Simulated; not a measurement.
**LaNbO4 (I4_1/a): a single-point run**

The task is a single-point run on LaNbO4 (I4_1/a). The structure is shown as the input types it.

Method: DFT PBE, scalar-relativistic, plane waves, PAW.

2 further runs of the same task are left out: 2 that didn't finish.

## (1) Starting point

Symmetry: I4_1/a, No. 88, tetragonal system. Conventional cell: a = 5.432 Å, b = 5.432 Å, c = 11.740 Å, α = 90.00°, β = 90.00°, γ = 90.00°. La (site symmetry -4) has 8 O at 2.52 to 2.53 Å as nearest neighbours. Nb (site symmetry -4) is surrounded by 4 O at 1.87 to 1.88 Å. Around O (site symmetry 1) lie 1 Nb at 1.87 Å and 2 La at 2.52 to 2.53 Å.

Coordinates:

```
CELL_PARAMETERS angstrom
3.83746 -5.86988 -0.13221
3.83746 5.86988 -0.13221
-3.70215 0.00000 3.97249
ATOMIC_POSITIONS crystal
La 0.62504 0.37496 0.75000
La 0.37496 0.62504 0.25000
Nb 0.12478 0.87522 0.75000
Nb 0.87522 0.12478 0.25000
O 0.36785 0.94800 0.66220
O 0.05200 0.63215 0.83780
O 0.63215 0.05200 0.33780
O 0.94800 0.36785 0.16220
O 0.28566 0.20581 0.15409
O 0.79419 0.71434 0.34591
O 0.71434 0.79419 0.84591
O 0.20581 0.28566 0.65409
```

## (2) The calculation

input.yaml reads:

```yaml
crystal:
  lattice:
    - [3.8374560232, -5.869884891, -0.132213634]
    - [3.8374560232, 5.869884891, -0.132213634]
    - [-3.7021523503, 0.0, 3.9724867364]
  atoms:
    - { symbol: La, position: [0.6250373608, 0.3749626392, 0.75] }
    - { symbol: La, position: [0.3749626392, 0.6250373608, 0.25] }
    - { symbol: Nb, position: [0.1247810228, 0.8752189772, 0.75] }
    - { symbol: Nb, position: [0.8752189772, 0.1247810228, 0.25] }
    - { symbol: O, position: [0.367853745, 0.9479973419, 0.6622007214] }
    - { symbol: O, position: [0.0520026581, 0.632146255, 0.8377992786] }
    - { symbol: O, position: [0.632146255, 0.0520026581, 0.3377992786] }
    - { symbol: O, position: [0.9479973419, 0.367853745, 0.1622007214] }
    - { symbol: O, position: [0.2856598023, 0.205809337, 0.1540922269] }
    - { symbol: O, position: [0.794190663, 0.7143401977, 0.3459077731] }
    - { symbol: O, position: [0.7143401977, 0.794190663, 0.8459077731] }
    - { symbol: O, position: [0.205809337, 0.2856598023, 0.6540922269] }
basis:
  ecutwfc: 420
  ecutrho_ratio: 4
kpoints:
  mp_grid: { grid: [6, 6, 6] }
hamiltonian:
  xc: pbe
scf:
  occupations: { method: fixed }
  max_iter: 50
output:
  forces: true
  stress: true
```

Command:

```console
$ dft run input.yaml --threads 4 --pin off --max-ram 8192MiB --backend cpu --events-out ev --progress --plain --runs-dir out
```

What happens when this is run?

The run converged and reported no error. That alone doesn't make the input a sound one.

Fixed occupations are right only where a gap separates filled from empty bands at every k-point. This system has one (4.15 eV on the mesh), so they are sound here.

The occupations need no remedy; a run with other occupations serves as a check.

Time and hardware: of two timed runs behind this (inputs of 12 atoms), the shorter needed 9.4 s of wall time and the longer 69 s, on 4 threads of Arm Neoverse V1. For example: PBE single point, 69 s. The hosts were shared with other jobs. The program was a development build.
